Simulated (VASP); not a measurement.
FeAgO2, 8 atoms in the cell. Symmetry: P6_3/mmc, No. 194, hexagonal system. Conventional cell: a = 3.039 Å, b = 3.039 Å, c = 12.395 Å, α = 90.00°, β = 90.00°, γ = 120.00°. Around Ag (site symmetry -6m2) lie 2 O at 2.07 Å. Fe (site symmetry -3m) has 6 O at 2.04 Å as nearest neighbours. O (site symmetry 3m) is surrounded by 3 Fe at 2.04 Å and 1 Ag at 2.07 Å. 

| Item | Value |
| --- | --- |
| Program | VASP 6.6.1 |
| Task | single point |
| Functional | PBE |
| Potentials or basis | VASP PAW PBE potentials, release 64 (Ag_GW, Fe_GW, O_GW) |
| Cutoff | 550 eV |
| k mesh | 10 × 10 × 3 |
| Occupations | gaussian, width 0.1 eV |
| Spin | collinear spin, ferromagnetic start |
| Starting moments | [0.0, 0.0, 3.0, 3.0, 0.0, 0.0, 0.0, 0.0] μB |
| Further INCAR settings | ALGO = Normal; EDIFF = 1.00e-06 |

Potentials or basis: VASP PAW PBE potentials, release 64 (Ag_GW, Fe_GW, O_GW).

Launch:

```bash
$ python run.py
```

Hardware: 1 thread of Intel(R) Xeon(R) Platinum 8259CL CPU @ 2.50GHz (Skylake/Cascade Lake), on a shared host.

How long does it take, and how much memory?

Run time: 8.3 min on 1 thread of Intel(R) Xeon(R) Platinum 8259CL CPU @ 2.50GHz (Skylake/Cascade Lake), on a shared host, peak memory 0.41 GiB. Counts: scf iterations 24, k points 28.
